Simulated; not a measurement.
# Deforming SrTe

```yaml
crystal:
  lattice:
    - [0.00000, 3.35584, 3.35584]
    - [3.35584, 0.00000, 3.35584]
    - [3.35584, 3.35584, 0.00000]
  atoms:
    - { symbol: Sr, position: [0.00000, 0.00000, 0.00000] }
    - { symbol: Te, position: [0.50000, 0.50000, 0.50000] }
```

Atom numbers follow the list: Sr1, Te2.

Conventional cell: a = 6.712 Å, b = 6.712 Å, c = 6.712 Å, α = 90.00°, β = 90.00°, γ = 90.00°. Sr (atom 1) is surrounded by 6 Te at 3.36 Å. Around Te (atom 2) lie 6 Sr at 3.36 Å.

The cell is the one relaxed in the Materials Project (mp-1958), not relaxed further here; entries there can be hypothetical.

Spin–orbit coupling is left out, though it moves levels of the heavy atoms by tenths of an eV or more.

These are results of DFT, PBE, all-electron LAPW, scalar-relativistic, not measurements.

Settings: a Γ-centred 7×7×7 k mesh, Fermi–Dirac smearing of 0.01 eV, basis error target 0.5 meV/atom, no spin polarisation.

The unchanged cell is at 0.10 GPa, so energy changes include a term −P ΔV where the volume moves.

x, y and z are the Cartesian axes of the cell as listed; fractional coordinates follow a strain, and an engineering shear is twice the off-diagonal strain component.

Q: With this change (x and y strained by +1.5 %, z held), what becomes of the energy and stress and gap?

A: Energy change +4 meV/atom; stress change (xx, yy, zz, yz, xz, xy) -1.18, -1.18, -0.33, 0.00, 0.00, 0.00 GPa, compression positive; gap on the k mesh 1.83 → 1.89 eV.

Q: With this change (z strained by -1 % at fixed volume), what becomes of the energy and stress and gap?

A: Energy change +1 meV/atom; stress change (xx, yy, zz, yz, xz, xy) -0.32, -0.32, 0.69, 0.00, 0.00, 0.00 GPa, compression positive; gap on the k mesh 1.83 → 1.82 eV.

Q: With this change (atom 2 (Te) moved by (0.0462, 0.0462, 0.0462) Å), what becomes of the energy and stress and forces and gap?

A: Energy change +4 meV/atom; stress change (xx, yy, zz, yz, xz, xy) 0.06, 0.06, 0.06, -0.02, -0.02, -0.02 GPa, compression positive; change of the force on Te2 (-0.109, -0.109, -0.109) eV/Å; gap on the k mesh 1.83 → 1.85 eV.

Q: What force constant does this one finite step give for Te2 along its displacement (all its periodic images move with it)?

A: k = −ΔF·u/|u|² = 2.37 eV/Å², so the force pulls the atom back.

Cost: 4 timed runs behind this (inputs of 2 atoms) took 9.1 to 15 s of wall time each, on one thread (processor not recorded). The program was a development build.
